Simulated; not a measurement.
# Rb2PdC2: band masses and rigid-band transport — the program, plane waves and PAW

Space group P-3m1 (No. 164), 5 atoms in the cell of the first input below: a = 5.382 Å, b = 5.382 Å, c = 5.243 Å, α = 90.00°, β = 90.00°, γ = 120.00°.

The structure is a measured one, not always of the ambient phase, with its volume kept and shape and atoms relaxed (pressure -0.5 GPa with this functional, without spin–orbit coupling). Functional: PBEsol.

Spin–orbit coupling is left out. Kohn–Sham gap between the band edges found on a fine mesh: 1.48 eV.

Levels at points 0.012 Å⁻¹ about the band edges give the masses:

```yaml
crystal:
  lattice:
    - [5.3815456019, 0.0, 0.0]
    - [-2.690772801, 4.6605552029, 0.0]
    - [0.0, 0.0, 5.2428153012]
  atoms:
    - { symbol: Rb, position: [0.3333333333, 0.6666666667, 0.2778781353] }
    - { symbol: Rb, position: [0.6666666667, 0.3333333333, 0.7221218647] }
    - { symbol: Pd, position: [0.0, 0.0, 0.0] }
    - { symbol: C, position: [0.0, 0.0, 0.3787764601] }
    - { symbol: C, position: [0.0, 0.0, 0.6212235399] }
basis:
  ecutwfc: 420
  ecutrho_ratio: 4
kpoints:
  mp_grid: { grid: [6, 6, 6] }
hamiltonian:
  xc: pbesol
scf:
  occupations: { method: gaussian, width: 0.05 }
output:
  forces: true
  stress: true
  eigenvalues: true
  eigenstates:
    kpoints:
      - [0.0, -0.5, -0.5]
      - [0.010277995, -0.505138998, -0.5]
      - [-0.010277995, -0.494861002, -0.5]
      - [0.0, -0.491098995, -0.5]
      - [0.0, -0.508901005, -0.5]
      - [0.0, -0.5, -0.48998696]
      - [0.0, -0.5, -0.51001304]
      - [0.00726764, -0.497339859, -0.5]
      - [-0.00726764, -0.502660141, -0.5]
      - [0.00726764, -0.50363382, -0.492919712]
      - [-0.00726764, -0.49636618, -0.507080288]
      - [0.0, -0.493706039, -0.492919712]
      - [0.0, -0.506293961, -0.507080288]
      - [0.005934003, -0.497828004, -0.494218969]
      - [-0.005934003, -0.502171996, -0.505781031]
      - [0.0, -0.5, -0.5]
      - [0.010277995, -0.505138998, -0.5]
      - [-0.010277995, -0.494861002, -0.5]
      - [0.0, -0.491098995, -0.5]
      - [0.0, -0.508901005, -0.5]
      - [0.0, -0.5, -0.48998696]
      - [0.0, -0.5, -0.51001304]
      - [0.00726764, -0.497339859, -0.5]
      - [-0.00726764, -0.502660141, -0.5]
      - [0.00726764, -0.50363382, -0.492919712]
      - [-0.00726764, -0.49636618, -0.507080288]
      - [0.0, -0.493706039, -0.492919712]
      - [0.0, -0.506293961, -0.507080288]
      - [0.005934003, -0.497828004, -0.494218969]
      - [-0.005934003, -0.502171996, -0.505781031]
    de_dk: true
    e_range: [-1.341770706954, 1.34135942062]
```

```bash
dft run input.yaml --threads 8 --pin off --max-ram 15360MiB --backend cpu --events-out ev --progress --plain --runs-dir out
```

Time: 1.7 s on 8 threads of Arm Neoverse V2, with other jobs on the host, peak memory 0.54 GiB.

Edges at k = (0.000, -0.500, -0.500) and (0.000, -0.500, -0.500); masses in electron masses along fixed Cartesian directions (which need not be the axes of a valley), negative for hole-like bands, for at most the three nearest levels of the same spin at these k-points, within 0.3 eV:

```
      edge  band  from the edge (meV)  degeneracy      x      y      z    111
conduction     1                    0           1  0.886  0.776  0.213  0.389
```

These curvatures agree with the slopes at the same points. They hold at the edge alone, and further out the bands need not be parabolic.

Masses are left out for the valence bands: curvatures from levels and from slopes, or those of degenerate partners, don't bear each other out. Levels left out at the same k lie 8 meV under the valence edge.

The states of the whole zone with their velocity products:

```yaml
crystal:
  lattice:
    - [5.3815456019, 0.0, 0.0]
    - [-2.690772801, 4.6605552029, 0.0]
    - [0.0, 0.0, 5.2428153012]
  atoms:
    - { symbol: Rb, position: [0.3333333333, 0.6666666667, 0.2778781353] }
    - { symbol: Rb, position: [0.6666666667, 0.3333333333, 0.7221218647] }
    - { symbol: Pd, position: [0.0, 0.0, 0.0] }
    - { symbol: C, position: [0.0, 0.0, 0.3787764601] }
    - { symbol: C, position: [0.0, 0.0, 0.6212235399] }
basis:
  ecutwfc: 420
  ecutrho_ratio: 4
kpoints:
  mp_grid: { grid: [6, 6, 6] }
hamiltonian:
  xc: pbesol
scf:
  occupations: { method: gaussian, width: 0.05 }
output:
  forces: true
  stress: true
  eigenvalues: true
  states_by_energy: { minimum_broadening: 0.05 }
```

```bash
dft run input.yaml --threads 8 --pin off --max-ram 15360MiB --backend cpu --events-out ev --progress --plain --runs-dir out
```

Time: 83 s on 8 threads of Arm Neoverse V2 (shared host), peak memory 1.6 GiB.

From that table, at a constant relaxation time τ with Fermi–Dirac weights and rigid bands:

```json
{"T (K)": "600", "doping (cm⁻³)": "n 1e19", "μ − E_F (eV)": "0.628", "σ_xx/τ (10²⁰/Ω m s)": "0.00284", "S_xx (μV/K)": "-399", "Lorenz (10⁻⁸ V²/K²)": "1.60", "ħω_p,xx (eV)": "0.118"}
{"T (K)": "600", "doping (cm⁻³)": "p 1e19", "μ − E_F (eV)": "-0.465", "σ_xx/τ (10²⁰/Ω m s)": "1.91e-05", "S_xx (μV/K)": "551", "Lorenz (10⁻⁸ V²/K²)": "0.82", "ħω_p,xx (eV)": "0.010"}
{"T (K)": "600", "doping (cm⁻³)": "n 1e20", "μ − E_F (eV)": "0.763", "σ_xx/τ (10²⁰/Ω m s)": "0.0274", "S_xx (μV/K)": "-208", "Lorenz (10⁻⁸ V²/K²)": "1.65", "ħω_p,xx (eV)": "0.366"}
{"T (K)": "600", "doping (cm⁻³)": "p 1e20", "μ − E_F (eV)": "-0.586", "σ_xx/τ (10²⁰/Ω m s)": "0.000189", "S_xx (μV/K)": "352", "Lorenz (10⁻⁸ V²/K²)": "0.84", "ħω_p,xx (eV)": "0.030"}
{"T (K)": "600", "doping (cm⁻³)": "n 1e21", "μ − E_F (eV)": "0.998", "σ_xx/τ (10²⁰/Ω m s)": "0.187", "S_xx (μV/K)": "-51", "Lorenz (10⁻⁸ V²/K²)": "1.87", "ħω_p,xx (eV)": "0.956"}
{"T (K)": "600", "doping (cm⁻³)": "p 1e21", "μ − E_F (eV)": "-0.719", "σ_xx/τ (10²⁰/Ω m s)": "0.0016", "S_xx (μV/K)": "148", "Lorenz (10⁻⁸ V²/K²)": "1.11", "ħω_p,xx (eV)": "0.088"}
{"T (K)": "900", "doping (cm⁻³)": "n 1e19", "μ − E_F (eV)": "0.517", "σ_xx/τ (10²⁰/Ω m s)": "0.00246", "S_xx (μV/K)": "-446", "Lorenz (10⁻⁸ V²/K²)": "1.38", "ħω_p,xx (eV)": "0.110"}
{"T (K)": "900", "doping (cm⁻³)": "p 1e19", "μ − E_F (eV)": "-0.305", "σ_xx/τ (10²⁰/Ω m s)": "1.52e-05", "S_xx (μV/K)": "596", "Lorenz (10⁻⁸ V²/K²)": "4.20", "ħω_p,xx (eV)": "0.009"}
{"T (K)": "900", "doping (cm⁻³)": "n 1e20", "μ − E_F (eV)": "0.707", "σ_xx/τ (10²⁰/Ω m s)": "0.0237", "S_xx (μV/K)": "-251", "Lorenz (10⁻⁸ V²/K²)": "1.41", "ħω_p,xx (eV)": "0.341"}
{"T (K)": "900", "doping (cm⁻³)": "p 1e20", "μ − E_F (eV)": "-0.485", "σ_xx/τ (10²⁰/Ω m s)": "0.00015", "S_xx (μV/K)": "406", "Lorenz (10⁻⁸ V²/K²)": "2.71", "ħω_p,xx (eV)": "0.027"}
{"T (K)": "900", "doping (cm⁻³)": "n 1e21", "μ − E_F (eV)": "0.981", "σ_xx/τ (10²⁰/Ω m s)": "0.168", "S_xx (μV/K)": "-77", "Lorenz (10⁻⁸ V²/K²)": "1.71", "ħω_p,xx (eV)": "0.907"}
{"T (K)": "900", "doping (cm⁻³)": "p 1e21", "μ − E_F (eV)": "-0.680", "σ_xx/τ (10²⁰/Ω m s)": "0.00135", "S_xx (μV/K)": "216", "Lorenz (10⁻⁸ V²/K²)": "3.36", "ħω_p,xx (eV)": "0.081"}
```

Task: Which of the dopings listed at 600 K has the largest power factor S²σ/τ along x?

Result: n 1e19: 0.45, p 1e19: 0.0058, n 1e20: 1.2, p 1e20: 0.023, n 1e21: 0.49, p 1e21: 0.035 (10¹¹ W/m K² s), so n 1e20 cm⁻³, if τ is the same for all. Along z the largest is 42, for p 1e21 cm⁻³, as the crystal conducts unlike along its axes.

Caveats: a Lorenz number over 3 comes from carriers at unlike energies: both signs excited across the gap, or a second valley or band; melting, decomposition and changes of phase at these temperatures weren't checked; no scattering is computed, and the gap isn't corrected.

Along x, electrons outperform holes at every listed doping because hole conduction is very weak, even though the holes have the larger Seebeck coefficient in magnitude. The structure suggests why: Pd and acetylide units form covalent chains along c, separated by Rb ions that mostly donate charge. Overlap between Pd d and C₂ π states probably gives the valence bands their dispersion along the chains, while hopping between chains is weak. The conduction edge shares this anisotropy in milder form, with a mass of 0.213 along z against 0.886 along x, perhaps because its states extend further into the region between chains.

The n-type optimum reflects the usual compromise, as further doping raises the conductivity but costs too much Seebeck coefficient. For holes along x the power factor is still rising at the highest doping listed, so their optimum isn't bracketed. The preference for electrons therefore belongs to transport across the chains and not to the compound as a whole. With such weak transverse dispersion, holes might move between chains by hopping, which a band picture wouldn't describe.
